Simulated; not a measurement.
SrCo2P2:

```xyz
5
Lattice="-1.8970 1.8970 5.8050 1.8970 -1.8970 5.8050 1.8970 1.8970 -5.8050" Properties=species:S:1:pos:R:3 pbc="T T T"
Sr    0.0000    0.0000    0.0000
Co    1.8970    0.0000    2.9025
Co    0.0000    1.8970    2.9025
P     0.0000    0.0000    7.5175
P     0.0000    0.0000    4.0925
```

Base run:

| Quantity | Value |
| --- | --- |
| Program | unnamed code |
| Functional | PBE |
| Potentials or basis | built-in PAW |
| Cutoff | 420 eV (not typed: the program's choice for these potentials) |
| k mesh | 10 × 10 × 10 |
| Occupations | gaussian, width 0.014 eV |
| Spin | collinear spin, ferromagnetic start |
| Starting moments | [0.0, 2.0, 2.0, 0.0, 0.0] μB |

Its results: band gap on the k mesh none (metal or under the smearing width); pressure -2.2 GPa; net moment 0.66 μB per cell; site moments Sr +0.00; Co +0.34; P -0.00 μB; largest force 0.630 eV/Å.

**Question.** The run is repeated on the same cell with these changes: functional from PBE to r2SCAN; cutoff from 420 eV (not typed: the program's choice for these potentials) to 500 eV (not typed: the program's choice for these potentials); occupations from gaussian, width 0.014 eV to fermi-dirac, width 0.05 eV. What comes out?

**Answer.** Band gap on the k mesh none (metal or under the smearing width); pressure -4.2 GPa; net moment 0.95 μB per cell; site moments Sr +0.00; Co +0.51; P -0.00 μB; largest force 1.182 eV/Å.

Caveats: the magnetic or orbital state may not be the lowest (some runs); the PAW data sets come from PBE, with cores solved anew for the run's functional, which leaves a small shift of forces and pressure (some runs); forces of over 1 eV/Å show positions far from the minimum, so gaps and moduli don't describe the material at rest (some runs).

Wall-clock times with 5 atoms in the input: PBE single point, 9.8 s; r2SCAN band structure, 45 s. They ran on 2 threads of AMD EPYC 9R45 (Zen 5). Launch command: `dft run input.yaml --threads 2 --pin off --max-ram 5632MiB --backend cpu --events-out ev --progress --plain --runs-dir out`. This isn't a like-for-like benchmark. The hosts were shared, and the program was a development build.
